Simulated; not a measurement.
# How long does this run take?

```yaml
crystal:
  lattice:
    - [5.2688, 0.0, 0.0]
    - [0.0, 7.4452, 0.0]
    - [0.0, 0.0, 5.2607]
  atoms:
    - { symbol: Ca, position: [0.0283, 0.25, 0.9949] }
    - { symbol: Ca, position: [0.9717, 0.75, 0.0051] }
    - { symbol: Ca, position: [0.4717, 0.75, 0.4949] }
    - { symbol: Ca, position: [0.5283, 0.25, 0.5051] }
    - { symbol: Ge, position: [0.5, 0.0, 0.0] }
    - { symbol: Ge, position: [0.5, 0.5, 0.0] }
    - { symbol: Ge, position: [0.0, 0.0, 0.5] }
    - { symbol: Ge, position: [0.0, 0.5, 0.5] }
    - { symbol: O, position: [0.4916, 0.25, 0.0606] }
    - { symbol: O, position: [0.5084, 0.75, 0.9394] }
    - { symbol: O, position: [0.0084, 0.75, 0.5606] }
    - { symbol: O, position: [0.9916, 0.25, 0.4394] }
    - { symbol: O, position: [0.283, 0.032, 0.7157] }
    - { symbol: O, position: [0.717, 0.532, 0.2843] }
    - { symbol: O, position: [0.217, 0.968, 0.2157] }
    - { symbol: O, position: [0.783, 0.468, 0.7843] }
    - { symbol: O, position: [0.717, 0.968, 0.2843] }
    - { symbol: O, position: [0.283, 0.468, 0.7157] }
    - { symbol: O, position: [0.783, 0.032, 0.7843] }
    - { symbol: O, position: [0.217, 0.532, 0.2157] }
kpoints:
  mp_grid: { grid: [4, 3, 4] }
scf:
  occupations: { method: fermi_dirac, width: 0.02 }
hamiltonian:
  xc: pbe
  pseudopotentials: { kind: paw }
output:
  forces: true
  stress: true
  populations: true
  efg:
    quadrupole_moments_barn: { Ca: -0.0408, Ge: -0.196, O: -0.02558 }
    contact_densities: true
relax:
  f_tol: 0.02
  max_steps: 60
```

```sh
dft run input.yaml --threads 1 --pin off --max-ram 3072MiB --backend cpu --events-out ev --progress --plain --runs-dir out
```

It runs on 1 thread of Arm Neoverse V2 (aarch64; 8 cores open to the job, memory cap 3.0 GiB, no GPU), a shared host with a load of 0.4 a core.

Q: Estimate the wall time and the peak memory.

A: About 91 s of wall time (91 s of CPU time) and 0.66 GiB. The run holds 168 valence electrons in 104 bands, about 4033 plane waves a k-point and 18 irreducible k-points, and took 27 SCF iterations, over 5 ionic steps. Times on a shared host vary by tens of per cent.
